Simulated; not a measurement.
**Ca2Cu6P5 (I4/mmm): other levels of theory at one geometry**

The task here is to estimate one member of a computed series from the others.

Computed with an electronic-structure code (DFT at several levels, plane waves, PAW, unless a step's input says otherwise).

## The structure to begin with

The structure is tetragonal, space group I4/mmm (No. 139). The conventional cell has a = 4.017 Å, b = 4.017 Å, c = 24.648 Å, α = 90.00°, β = 90.00°, γ = 90.00°. Ca (site symmetry 4mm) has 8 P at 3.04 to 3.08 Å and 8 Cu at 3.09 to 3.20 Å as nearest neighbours. Cu (site symmetry -4m2) has 4 P at 2.39 Å as nearest neighbours. Cu (site symmetry 2mm) is surrounded by 4 P at 2.38 to 2.41 Å and 1 Cu at 2.65 Å. P (site symmetry 4mm) is surrounded by 1 P at 2.27 Å and 4 Cu at 2.39 Å and 4 Ca at 3.08 Å. P (site symmetry 4/mmm) is surrounded by 8 Cu at 2.41 Å. Around P (site symmetry 4mm) lie 1 P at 2.27 Å and 4 Cu at 2.38 Å and 4 Ca at 3.04 Å.

Structure file:

```xyz
13
Lattice="-2.0087 2.0087 12.3239 2.0087 -2.0087 12.3239 2.0087 2.0087 -12.3239" Properties=species:S:1:pos:R:3 pbc="T T T"
Ca    0.0000    0.0000   15.9952
Ca    0.0000    0.0000    8.6527
Cu    0.0000    2.0087    6.1620
Cu    0.0000    2.0087   10.9999
Cu    2.0087    0.0000   10.9999
Cu    2.0087    0.0000    1.3241
Cu    0.0000    2.0087    1.3241
Cu    2.0087    0.0000    6.1620
P     0.0000    0.0000   19.7784
P     0.0000    0.0000   12.3239
P     0.0000    0.0000    4.8694
P     0.0000    0.0000   22.0455
P     0.0000    0.0000    2.6023
```

This cell comes from an earlier session at PBE: 15.300 Å³/atom at -0.02 GPa, on a 8×8×8 mesh, a metal on this mesh.

Levels to run: PBE+SOC; r²SCAN; PBEsol; LDA. Hardware: 8 threads of Intel Xeon 6975P-C (Granite Rapids), shared host.

The first run:

Contents of input.yaml:

```yaml
crystal:
  lattice:
    - [-2.0086686631, 2.0086686631, 12.3239294346]
    - [2.0086686631, -2.0086686631, 12.3239294346]
    - [2.0086686631, 2.0086686631, -12.3239294346]
  atoms:
    - { symbol: Ca, position: [0.6489489811, 0.6489489811, 0.0] }
    - { symbol: Ca, position: [0.3510510189, 0.3510510189, 0.0] }
    - { symbol: Cu, position: [0.75, 0.25, 0.5] }
    - { symbol: Cu, position: [0.9462807509, 0.4462807509, 0.5] }
    - { symbol: Cu, position: [0.4462807509, 0.9462807509, 0.5] }
    - { symbol: Cu, position: [0.0537192491, 0.5537192491, 0.5] }
    - { symbol: Cu, position: [0.5537192491, 0.0537192491, 0.5] }
    - { symbol: Cu, position: [0.25, 0.75, 0.5] }
    - { symbol: P, position: [0.8024403501, 0.8024403501, 0.0] }
    - { symbol: P, position: [0.5, 0.5, 0.0] }
    - { symbol: P, position: [0.1975596499, 0.1975596499, 0.0] }
    - { symbol: P, position: [0.8944200897, 0.8944200897, 0.0] }
    - { symbol: P, position: [0.1055799103, 0.1055799103, 0.0] }
basis:
  ecutwfc: 420
  ecutrho_ratio: 4
kpoints:
  mp_grid: { grid: [8, 8, 8] }
hamiltonian:
  xc: pbe
scf:
  occupations: { method: gaussian, width: 0.05 }
output:
  forces: true
  stress: true
  eigenvalues: true
  populations: true
  dos: { projected: true, de: 0.02 }
  write_density: true
  write_potential: true
  elf: true
  volumetric_format: npy
magnetization:
  noncollinear: true
  spin_orbit: true
```

Run with:

```console
$ dft run input.yaml --threads 8 --pin off --max-ram 14336MiB --backend cpu --events-out ev --progress --plain --runs-dir out
```

Steps of the session up to this table: PBE+SOC; r²SCAN; PBEsol; LDA.

One table of the session follows, with a row left open; its other results are not shown here.

| level | pressure (GPa) |
| --- | --- |
| PBE | 0.0 |
| LDA | -8.2 |
| PBEsol | -4.8 |
| PBE+SOC | 0.0 |
| r²SCAN | ? |

**Question.** Estimate the row for r²SCAN.

**Answer.** pressure (GPa): -2.3. In the column «pressure (GPa)» it lies between PBEsol (-4.8) and PBE (0.0).

The pressure runs from -8.2 GPa (LDA) to 0.0 GPa (PBE); a negative pressure means that level wants a smaller cell, a positive one a larger cell. Total energies of different levels have different zeros and can't be compared.

Wall time of the runs with 13 atoms in the input: LDA single point, 8.4 s; PBEsol single point, 8.5 s; r2SCAN single point, 18 s; PBE single point, 34 s; PBE single point with spin-orbit coupling, 1.8 min. They ran on 8 threads of Intel Xeon 6975P-C (Granite Rapids). This isn't a like-for-like benchmark. The machines were shared, and the program was a development build.
